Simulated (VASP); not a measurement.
# LaSe (Fm-3m) in VASP: single point with PBE

Aim: the single point of LaSe with PBE.

Everything below comes from runs of VASP 6.6.1. Logs are shortened: lines on timing, memory, paths and dates and some standing lists are left out, and cuts for length are marked.

## (1) The structure

It takes space group Fm-3m (No. 225, cubic). Conventional cell: a = 6.060 Å, b = 6.060 Å, c = 6.060 Å, α = 90.00°, β = 90.00°, γ = 90.00°. La (site symmetry m-3m) is surrounded by 6 Se at 3.03 Å. Around Se (site symmetry m-3m) lie 6 La at 3.03 Å.

## (2) Single point, PBE

File INCAR:

```
  PREC = Accurate
  ENCUT = 520
  EDIFF = 1E-7
  ISMEAR = 0
  SIGMA = 0.1
  LREAL = F
  LASPH = T
  NELM = 100
  ALGO = Fast
  ISIF = 2
  LWAVE = F
  LCHARG = F
  GGA = PE
  NBANDS = 16
```

File KPOINTS:

```
regular mesh
0
Gamma
  6 6 6
```

File POSCAR:

```
LaSe
1.0
    0.0000000000      3.0300000000      3.0300000000
    3.0300000000      0.0000000000      3.0300000000
    3.0300000000      3.0300000000      0.0000000000
La Se
1 1
Direct
    0.0000000000      0.0000000000      0.0000000000
    0.5000000000      0.5000000000      0.5000000000
```

Potentials or basis: VASP PAW PBE potentials, release 64 (La, Se).

Started as:

```
$ cat potpaw_PBE.64/La/POTCAR potpaw_PBE.64/Se/POTCAR > POTCAR
$ mpirun -np 1 vasp_std > vasp.out
```

OUTCAR:

```text
PREC = Accurate
   ENCUT = 520
   EDIFF = 1E-7
   ISMEAR = 0
   LREAL = F
   LASPH = T
   NELM = 100
   ISIF = 2
   GGA = PE

 ion  position               nearest neighbor table
   1  0.000  0.000  0.000-   2 3.03   2 3.03   2 3.03   2 3.03   2 3.03   2 3.03
   2  0.500  0.500  0.500-   1 3.03   1 3.03   1 3.03   1 3.03   1 3.03   1 3.03

  LATTYP: Found a face centered cubic cell.
 ALAT       =     6.0600000000

  Lattice vectors:

 A1 = (   0.0000000000,   3.0300000000,   3.0300000000)
 A2 = (   3.0300000000,   0.0000000000,   3.0300000000)
 A3 = (   3.0300000000,   3.0300000000,   0.0000000000)

Analysis of symmetry for initial positions (statically):
=====================================================================
 Subroutine PRICEL returns:
 Original cell was already a primitive cell.

 Routine SETGRP: Setting up the symmetry group for a
 face centered cubic supercell.

 Subroutine GETGRP returns: Found 48 space group operations
 (whereof 48 operations were pure point group operations)
 out of a pool of 48 trial point group operations.

The static configuration has the point symmetry O_h .

Analysis of symmetry for dynamics (positions and initial velocities):
=====================================================================
 Subroutine PRICEL returns:
 Original cell was already a primitive cell.

 Routine SETGRP: Setting up the symmetry group for a
 face centered cubic supercell.

 Subroutine GETGRP returns: Found 48 space group operations
 (whereof 48 operations were pure point group operations)
 out of a pool of 48 trial point group operations.

The dynamic configuration has the point symmetry O_h .

 Subroutine INISYM returns: Found 48 space group operations
 (whereof 48 operations are pure point group operations),
 and found     1 'primitive' translations

----------------------------------------------------------------------------------------

                                     Primitive cell

  volume of cell :      55.6363

  direct lattice vectors                    reciprocal lattice vectors
     0.000000000  3.030000000  3.030000000    -0.165016502  0.165016502  0.165016502
     3.030000000  0.000000000  3.030000000     0.165016502 -0.165016502  0.165016502
     3.030000000  3.030000000  0.000000000     0.165016502  0.165016502 -0.165016502

  length of vectors
     4.285067094  4.285067094  4.285067094     0.285816965  0.285816965  0.285816965

  position of ions in fractional coordinates (direct lattice)
     0.000000000  0.000000000  0.000000000
     0.500000000  0.500000000  0.500000000

  ion indices of the primitive-cell ions
   primitive index   ion index
                 1           1
                 2           2

----------------------------------------------------------------------------------------

 KPOINTS: regular mesh

Automatic generation of k-mesh.
 Grid dimensions read from file:
 generate k-points for:    6    6    6

 Generating k-lattice:

  Cartesian coordinates                     Fractional coordinates (reciprocal lattice)
    -0.027502750  0.027502750  0.027502750     0.166666667  0.000000000  0.000000000
     0.027502750 -0.027502750  0.027502750     0.000000000  0.166666667  0.000000000
     0.027502750  0.027502750 -0.027502750     0.000000000  0.000000000  0.166666667

  Length of vectors
     0.047636161  0.047636161  0.047636161

  Shift w.r.t. Gamma in fractional coordinates (k-lattice)
     0.000000000  0.000000000  0.000000000

 Subroutine IBZKPT returns following result:
 ===========================================

 Found     16 irreducible k-points:

 Following reciprocal coordinates:
            Coordinates               Weight
  0.000000  0.000000  0.000000      1.000000
  0.166667  0.000000  0.000000      8.000000
  0.333333  0.000000  0.000000      8.000000
  0.500000  0.000000  0.000000      4.000000
  0.166667  0.166667  0.000000      6.000000
  0.333333  0.166667  0.000000     24.000000
[... 8 lines left out ...]
 -0.333333  0.333333  0.166667     24.000000
 -0.333333  0.500000  0.166667     12.000000
   k-points           NKPTS =     16   k-points in BZ     NKDIM =     16   number of bands    NBANDS=     16
   number of dos      NEDOS =    301   number of ions     NIONS =      2
   total plane-waves  NPLWV =  32768
   dimension x,y,z NGX =    32 NGY =   32 NGZ =   32
   dimension x,y,z NGXF=    64 NGYF=   64 NGZF=   64
   ions per type =               1   1
   NGX,Y,Z   is equivalent  to a cutoff of  12.41, 12.41, 12.41 a.u.
   NGXF,Y,Z  is equivalent  to a cutoff of  24.83, 24.83, 24.83 a.u.
 SYSTEM =  unknown system
   PREC   = accura    normal or accurate (medium, high low for compatibility)
   ISTART =      0    job   : 0-new  1-cont  2-samecut
   ICHARG =      2    charge: 1-file 2-atom 10-const
   ISPIN  =      1    spin polarized calculation?
   LNONCOLLINEAR =      F non collinear calculations
   LSORBIT =      F    spin-orbit coupling
   LASPH  =      T    aspherical Exc in radial PAW
   ENCUT  =  520.0 eV  38.22 Ry    6.18 a.u.   7.97  7.97  7.97*2*pi/ulx,y,z
   NELM   =    100;   NELMIN=  2; NELMDL= -5     # of ELM steps
   EDIFF  = 0.1E-06   stopping-criterion for ELM
   LREAL  =      F    real-space projection
   EDIFFG = 0.1E-05   stopping-criterion for IOM
   NSW    =      0    number of steps for IOM
   IBRION =     -1    ionic relax: 0-MD 1-quasi-New 2-CG
   NFREE  =      0    steps in history (QN), initial steepest desc. (CG)
   ISIF   =      2    stress and relaxation
   ISYM   =      2    0-nonsym 1-usesym 2-fastsym
   POTIM  = 0.5000    time-step for ionic-motion
   TEBEG  =    0.0;   TEEND  =   0.0 temperature during run
   PSTRESS=    0.0 pullay stress
   NELECT =      17.0000    total number of electrons
   NUPDOWN=      -1.0000    fix difference up-down
   EMIN   =  10.00;   EMAX   =-10.00  energy-range for DOS
   EFERMI =   0.00;   METHOD = LEGACY
   ISMEAR =     0;   SIGMA  =   0.10  broadening in eV -4-tet -1-fermi 0-gaus
   EFERMI_NEDOS =   21; number of points for ismear=-14 and -15
   IALGO  =     68    algorithm
   IMIX   =      4    mixing-type and parameters
     AMIX     =   0.40;   BMIX     =  1.00
     AMIX_MAG =   1.60;   BMIX_MAG =  1.00
  volume/ion in A,a.u.               =      27.82       187.73
  Fermi-wavevector in a.u.,A,eV,Ry     =   1.102652  2.083710 16.542530  1.215842
  Thomas-Fermi vector in A             =   2.239098
   LORBIT       =      0    0 simple, 1 ext, 2 COOP (PROOUT), +10 PAW based schemes
   GGA     = PE    functional components
   LHFCALC =     F    Hartree Fock is set to
   AEXX    =    0.0000 exact exchange contribution
   IVDW    =     0    specifies the selected vdW correction
   LEPSILON=     F    determine dielectric tensor
   LRPA    =     F    only Hartree local field effects (RPA)
 non-spin polarized calculation
 RMM-DIIS sequential band-by-band and
 Gauss-broadening in eV      SIGMA  =   0.10
  energy-cutoff  :      520.00
  volume of cell :       55.64
 maximum number of plane-waves:      1524
   NGX = 15   NGY = 15   NGZ = 15

 number of electron      17.0000001 magnetization

 Free energy of the ion-electron system (eV)
  ---------------------------------------------------
  ext. energy  EPLUGINS =         0.00000000
  ---------------------------------------------------
  free energy    TOTEN  =       -12.39911652 eV

  energy without entropy =      -12.39366489  energy(sigma->0) =      -12.39639070

 E-fermi :   8.1443     XC(G=0):  -9.8738

 val. band max:        8.1253611117   @ k =   0.1667   0.0000   0.0000
 cond. band min:       8.1544570168   @ k =   0.0000   0.0000   0.0000
 fundamental gap:      0.0290959052
 Fermi energy:         8.1442643952

 k-point     1 :       0.0000    0.0000    0.0000
  band No.  band energies     occupation
      1     -25.2462      2.00000
      2      -8.8316      2.00000
      3      -8.8316      2.00000
      4      -8.8316      2.00000
      5      -6.1065      2.00000
      6       5.0877      2.00000
[... 8 lines left out ...]
     15       9.2266      0.00000
     16       9.8278      0.00000

 k-point     2 :       0.1667    0.0000    0.0000
  band No.  band energies     occupation
      1     -25.2336      2.00000
      2      -9.1353      2.00000
      3      -8.8407      2.00000
      4      -8.8407      2.00000
      5      -5.7243      2.00000
      6       4.1660      2.00000
[... 8 lines left out ...]
     15       9.8314      0.00000
     16       9.9080      0.00000

 k-point     3 :       0.3333    0.0000    0.0000
  band No.  band energies     occupation
      1     -25.2084      2.00000
      2      -9.6029      2.00000
      3      -8.8586      2.00000
      4      -8.8586      2.00000
      5      -5.0829      2.00000
      6       2.9151      2.00000
[... 8 lines left out ...]
     15       9.8386      0.00000
     16      10.3068      0.00000

 k-point     4 :       0.5000    0.0000    0.0000
  band No.  band energies     occupation
      1     -25.1957      2.00000
      2      -9.7973      2.00000
      3      -8.8674      2.00000
      4      -8.8674      2.00000
      5      -4.7907      2.00000
      6       2.4078      2.00000
[... 8 lines left out ...]
     15       9.8422      0.00000
     16      10.7729      0.00000
[... 172 lines left out ...]
 k-point    14 :       0.5000    0.3333    0.1667
  band No.  band energies     occupation
      1     -25.1922      2.00000
      2      -9.4743      2.00000
      3      -9.0565      2.00000
      4      -8.9415      2.00000
      5      -5.3367      2.00000
      6       3.2435      2.00000
[... 8 lines left out ...]
     15       9.7948      0.00000
     16      10.1657      0.00000

 k-point    15 :      -0.3333    0.3333    0.1667
  band No.  band energies     occupation
      1     -25.1839      2.00000
      2      -9.4757      2.00000
      3      -9.1134      2.00000
      4      -8.9963      2.00000
      5      -5.3203      2.00000
      6       3.2744      2.00000
[... 8 lines left out ...]
     15       9.7699      0.00000
     16      10.3379      0.00000

 k-point    16 :      -0.3333    0.5000    0.1667
  band No.  band energies     occupation
      1     -25.1801      2.00000
      2      -9.2674      2.00000
      3      -9.1702      2.00000
      4      -9.1135      2.00000
      5      -5.6049      2.00000
      6       3.8287      2.00000
[... 8 lines left out ...]
     15       9.7805      0.00000
     16      10.1753      0.00000

------------------------ aborting loop because EDIFF is reached ----------------------------------------

  FORCE on cell =-STRESS in cart. coord.  units (eV):
  Direction    XX          YY          ZZ          XY          YZ          ZX
  --------------------------------------------------------------------------------------
  -------------------------------------------------------------------------------------
  Total        0.5206395      0.5206395      0.5206395      0.0000000      0.0000000     -0.0000000
  in kB       14.9930449     14.9930449     14.9930449      0.0000000      0.0000000     -0.0000000
  external PRESSURE =      14.9930449 kB  Pullay stress =       0.0000000 kB

 VOLUME and BASIS-vectors are now :
 -----------------------------------------------------------------------------
  energy-cutoff  :      520.00
  volume of cell :       55.64
      direct lattice vectors                 reciprocal lattice vectors
     0.000000000  3.030000000  3.030000000    -0.165016502  0.165016502  0.165016502
     3.030000000  0.000000000  3.030000000     0.165016502 -0.165016502  0.165016502
     3.030000000  3.030000000  0.000000000     0.165016502  0.165016502 -0.165016502

 POSITION                                       TOTAL-FORCE (eV/Angst)
 -----------------------------------------------------------------------------------
      0.00000      0.00000      0.00000         0.000000      0.000000      0.000000
      3.03000      3.03000      3.03000        -0.000000     -0.000000     -0.000000
 -----------------------------------------------------------------------------------
    total drift:                                0.000000     -0.000000     -0.000000

  FREE ENERGIE OF THE ION-ELECTRON SYSTEM (eV)
  ---------------------------------------------------
  free  energy   TOTEN  =       -12.3991165219 eV

  energy  without entropy=      -12.3936648878  energy(sigma->0) =      -12.39639070
```

It took 21 s on 1 thread of Intel Xeon 6975P-C (Granite Rapids), shared host; peak memory 0.19 GiB.

Results:

* Free energy: -12.3991 eV
* Pressure: 1.5 GPa
* Band gap on the k mesh: none (metal or under the smearing width)
